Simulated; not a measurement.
# Magnetic order of CoTeMoO$_{6}$ at several levels

```
Co Te Mo O
1.0
     5.06210    0.00000    0.00000
     0.00000    5.24270    0.00000
     0.00000    0.00000    8.84640
Co Te Mo O
2 2 2 12
Direct
  0.50000 0.50000 0.47495
  0.00000 0.00000 0.52505
  0.00000 0.50000 0.74597
  0.50000 0.00000 0.25403
  0.00000 0.50000 0.19311
  0.50000 0.00000 0.80689
  0.65410 0.79120 0.92420
  0.34590 0.20880 0.92420
  0.84590 0.29120 0.07580
  0.15410 0.70880 0.07580
  0.73990 0.68430 0.29350
  0.26010 0.31570 0.29350
  0.76010 0.18430 0.70650
  0.23990 0.81570 0.70650
  0.77950 0.67610 0.60850
  0.22050 0.32390 0.60850
  0.72050 0.17610 0.39150
  0.27950 0.82390 0.39150
```

The same starts (parallel, antiparallel patterns that fit this cell, and no moments) were run with plane-wave PAW DFT (atoms fixed, collinear spin, no spin-orbit coupling; 4×4×3 Γ-centred mesh, fermi-dirac occupations of width 0.050 eV) at these levels: r2SCAN, 500 eV; r2SCAN with U_eff = 3.0 eV on Co d (all-electron-ortho-atomic projectors), 500 eV.

Question: How do order, exchange and moments depend on the level?

Answer: The runs give, at zero smearing:

```
     level               lowest state  mean moment on Co (μB)  parallel less best compensated antiparallel (meV per Co)  gain over no moments (meV per Co)
    r2SCAN  antiparallel, compensated                    2.56                                                       +18                               2088
r2SCAN + U  antiparallel, compensated                    2.62                                                       +10                               3061
```

Site moments are taken in small spheres that don't touch (radius about 0.4 of the atom's shortest bond), so those of the magnetic atoms read low. Both levels favour antiparallel moments: the difference runs from +10 to +18 meV per Co. The U weakens the coupling, as expected where exchange goes by hopping and scales with the inverse of the on-site repulsion.

The cell is that of a Crystallography Open Database entry, unchanged.

Caveats: only orders that fit this cell were tried, so the true order may need a larger cell or canted moments; atoms and cell are held at the entry's values; differences under about 5 meV per magnetic atom weren't tested against a denser mesh or another U, and are taken as unresolved; the U is a value in common use, not computed for this crystal; the state without moments isn't the paramagnet, so the last column is no ordering energy, and a U inflates it.
